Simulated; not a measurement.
Input of a run:

The input input.yaml:

```yaml
crystal:
  lattice:
    - [2.3988000139, 1.3849478338, 4.4627087]
    - [-2.3988000139, 1.3849478338, 4.4627087]
    - [0.0, -2.7698956675, 4.4627087]
  atoms:
    - { symbol: Al, position: [0.69319815, 0.69319815, 0.69319815] }
    - { symbol: Al, position: [0.30680185, 0.30680185, 0.30680185] }
    - { symbol: Al, position: [0.5, 0.5, 0.5] }
    - { symbol: Al, position: [0.0, 0.0, 0.0] }
    - { symbol: O, position: [0.10797252, 0.39603771, 0.72036147] }
    - { symbol: O, position: [0.27963853, 0.89202748, 0.60396229] }
    - { symbol: O, position: [0.60396229, 0.27963853, 0.89202748] }
    - { symbol: O, position: [0.39603771, 0.72036147, 0.10797252] }
    - { symbol: O, position: [0.72036147, 0.10797252, 0.39603771] }
    - { symbol: O, position: [0.89202748, 0.60396229, 0.27963853] }
hamiltonian:
  xc: revpbe
  pseudopotentials: { kind: paw }
kpoints:
  mp_grid: { grid: [5, 5, 5] }
scf:
  occupations: { method: fermi_dirac, width: 0.05 }
output:
  forces: true
  stress: true
  eigenvalues: true
relax:
  f_tol: 0.01
  max_steps: 40
  cell: { stress_tol: 0.05 }
```

Potentials or basis: built-in PAW.

The run is started by

```bash
$ dft run input.yaml --threads 4 --pin off --max-ram 11264MiB --backend cpu --events-out ev --progress --plain --runs-dir out
```

Problem. What does it give for the relaxed cell?

Solution. a = 5.357 Å, b = 5.357 Å, c = 5.357 Å, α = 54.13°, β = 54.13°, γ = 54.13°.

Problem. Predict the relaxed volume.

Solution. 9.38 Å³/atom.

Problem. What does it give for the band gap on the k mesh?

Solution. 5.56 eV, indirect (least direct gap 5.58 eV).

Problem. What does it give for the space group after relaxing (to 0.05 Å)?

Solution. R-3 (No. 148).

Step by step:
```csv
step,energy change (eV),largest force (eV/Å),volume (Å³)
1,0.0000,0.3349,88.96
2,-0.1000,0.1848,90.92
3,-0.1393,0.0323,93.35
4,-0.1389,0.0153,93.51
5,-0.1389,0.0124,93.51
6,-0.1390,0.0009,93.50
7,-0.1681,0.0020,93.50
8,-0.1674,0.0006,93.78
9,-0.1686,0.0006,93.78
10,-0.1685,0.0000,93.80
11,-0.1685,0.0001,93.80
```

Caveat: odd divisions of the mesh miss points on the zone boundary, where band edges often lie, so the gap on the mesh can be too wide; the plane-wave basis is chosen anew once the cell has moved, so the energies of steps on either side of that aren't comparable; the pressure holds a Pulay correction of +0.7 GPa for the finite cutoff; the PAW data sets come from PBE, with cores solved anew for the run's functional, which leaves a small shift of forces and pressure. A k mesh can miss the band edges.

Run time: a run of the revPBE cell relaxation behind this (10 atoms in its input) took 11 s of wall time on 4 threads of Arm Neoverse V2, with a peak memory of 0.43 GiB. The host was shared with other jobs. The program was a development build.
